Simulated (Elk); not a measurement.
A run of Elk 11.2.3 (patched build):

Contents of elk.in:

```
tasks
  0

xctype
  20

rgkmax
  10.0

gmaxvr
  20.0

lmaxapw
  10

lmaxo
  8

nrmtscf
  1.5

nxlo
  2

lorbcnd
  .true.

nempty
  8

epspot
  1e-06

epsengy
  1e-05

maxscl
  120

stype
  3

swidth
  0.001837466

tforce
  .true.

sppath
  './'

avec
  0.00000000000 4.22268751178 4.22268751178
  4.22268751178 0.00000000000 4.22268751178
  4.22268751178 4.22268751178 0.00000000000

atoms
  2
  'Nb.in'
  1
  -0.0042610000 0.0003310000 0.0077600000   0.000 0.000 0.000
  'C.in'
  1
  0.5091750000 0.5164590000 0.4878700000   0.000 0.000 0.000

ngridk
  10 10 10
```

Contents of Nb.in:

```
 'Nb'                                       : spsymb
 'niobium'                                  : spname
  -41.0000                                  : spzn
   169357.9704                              : spmass
  0.312348E-06    2.2600    48.5558    600    : rminsp, rmt, rmaxsp, nrmt
  15                                        : nstsp
   1   0   1   2.00000  T                   : nsp, lsp, ksp, occsp, spcore
   2   0   1   2.00000  T
   2   1   1   2.00000  T
   2   1   2   4.00000  T
   3   0   1   2.00000  T
   3   1   1   2.00000  T
   3   1   2   4.00000  T
   3   2   2   4.00000  T
   3   2   3   6.00000  T
   4   0   1   2.00000  F
   4   1   1   2.00000  F
   4   1   2   4.00000  F
   4   2   2   3.00000  F
   4   2   3   1.00000  F
   5   0   1   1.00000  F
   1                                        : apword
    0.1500   0  F                           : apwe0, apwdm, apwve
   0                                        : nlx
   6                                        : nlorb
   0   2                                    : lorbl, lorbord
    0.1500   0  F                           : lorbe0, lorbdm, lorbve
    0.1500   1  F
   1   2                                    : lorbl, lorbord
    0.1500   0  F                           : lorbe0, lorbdm, lorbve
    0.1500   1  F
   2   2                                    : lorbl, lorbord
    0.1500   0  F                           : lorbe0, lorbdm, lorbve
    0.1500   1  F
   0   2                                    : lorbl, lorbord
    0.1500   0  F                           : lorbe0, lorbdm, lorbve
   -2.1446   0  T
   1   2                                    : lorbl, lorbord
    0.1500   0  F                           : lorbe0, lorbdm, lorbve
   -1.2440   0  T
   2   2                                    : lorbl, lorbord
    0.1500   0  F                           : lorbe0, lorbdm, lorbve
   -0.1141   0  T
```

The input C.in:

```
 'C'                                        : spsymb
 'carbon'                                   : spname
  -6.00000                                  : spzn
   21894.16674                              : spmass
  0.816497E-06    1.5600    39.9481    300    : rminsp, rmt, rmaxsp, nrmt
   4                                        : nstsp
   1   0   1   2.00000  T                   : nsp, lsp, ksp, occsp, spcore
   2   0   1   2.00000  F
   2   1   1   1.00000  F
   2   1   2   1.00000  F
   1                                        : apword
    0.1500   0  F                           : apwe0, apwdm, apwve
   0                                        : nlx
   3                                        : nlorb
   0   2                                    : lorbl, lorbord
    0.1500   0  F                           : lorbe0, lorbdm, lorbve
    0.1500   1  F
   1   2                                    : lorbl, lorbord
    0.1500   0  F                           : lorbe0, lorbdm, lorbve
    0.1500   1  F
   0   2                                    : lorbl, lorbord
    0.1500   0  F                           : lorbe0, lorbdm, lorbve
   -0.5012   0  T
```

Potentials or basis: APW+lo converged.

The run is started by

```sh
$ OMP_NUM_THREADS=4 elk
```

Hardware: 4 threads of Arm Neoverse V1, on a shared host.

Question: How long does it take, and how much memory?

Answer: Run time: 22 min on 4 threads of Arm Neoverse V1, with other jobs on the host, peak memory 0.43 GiB. Counts: scf iterations 19, k points 1000, basis 552.
